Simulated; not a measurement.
TiPd2:

```
Pd Ti
1.0
    -1.63740    1.63740    4.38823
     1.63740   -1.63740    4.38823
     1.63740    1.63740   -4.38823
Pd Ti
2 1
Direct
  0.34314 0.34314 0.00000
  0.65687 0.65687 0.00000
  0.00000 0.00000 0.00000
```

The cell comes from a database or a generator and needn't be the stable form of this composition.

Base run:

* Program: an electronic-structure code
* Functional: PBEsol
* Potentials or basis: all-electron LAPW, scalar-relativistic
* Cutoff: 247 eV (chosen from the basis error)
* Basis error allowed: 0.002 eV/atom
* k mesh: 11 × 11 × 11
* Occupations: fermi-dirac, width 0.05 eV
* Spin: no spin polarisation

Its results: pressure -8.3 GPa; largest force 0.078 eV/Å.

Question: The run is repeated on the same cell with these changes: functional from PBEsol to r2SCAN. What comes out?

Answer: Pressure -4.9 GPa; largest force 0.065 eV/Å.

Cost: of two timed runs behind this (inputs of 3 atoms), the shorter needed 31 s of wall time and the longer 36 s, on 2 threads of Intel Xeon Platinum 8488C (Sapphire Rapids). The hosts were shared, so the times are rough. The program was a development build.
